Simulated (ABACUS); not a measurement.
## PIr2: equation of state with PBE

Crystal: PIr2.

```xyz
3
Lattice="0.0000 2.7675 2.7675 2.7675 0.0000 2.7675 2.7675 2.7675 0.0000" Properties=species:S:1:pos:R:3 pbc="T T T"
Ir    4.1513    4.1513    4.1513
Ir    1.3838    1.3838    1.3838
P     0.0000    0.0000    0.0000
```

```yaml
Program: ABACUS 3.10.1
Task: equation of state
Functional: PBE
Potentials_or_basis: PseudoDojo NC SR 0.4.1 PBE standard
Cutoff: 925 eV
Density_cutoff: 3701 eV
Basis: plane waves
k_mesh: 8 × 8 × 8
Occupations: fermi-dirac, width 0.05 eV
Spin: no spin polarisation
```

The equilibrium volume is 14.52 Å³/atom, the bulk modulus is 277 GPa and the pressure derivative of the bulk modulus is 4.9.

Energy against volume, from the lowest point:
| volume (Å³/atom) | energy (meV/atom) |
| --- | --- |
| 13.283 | 108.48 |
| 13.566 | 61.76 |
| 13.848 | 29.10 |
| 14.131 | 8.96 |
| 14.414 | 0.00 |
| 14.696 | 0.98 |
| 14.979 | 10.82 |

All runs of the series together: 29 s on 4 threads of AMD EPYC 9R45 96-Core Processor (Zen 5), on a shared host.

Spin-orbit coupling is left out, which matters for the levels of Ir. Zero-point motion and thermal expansion aren't in these numbers.
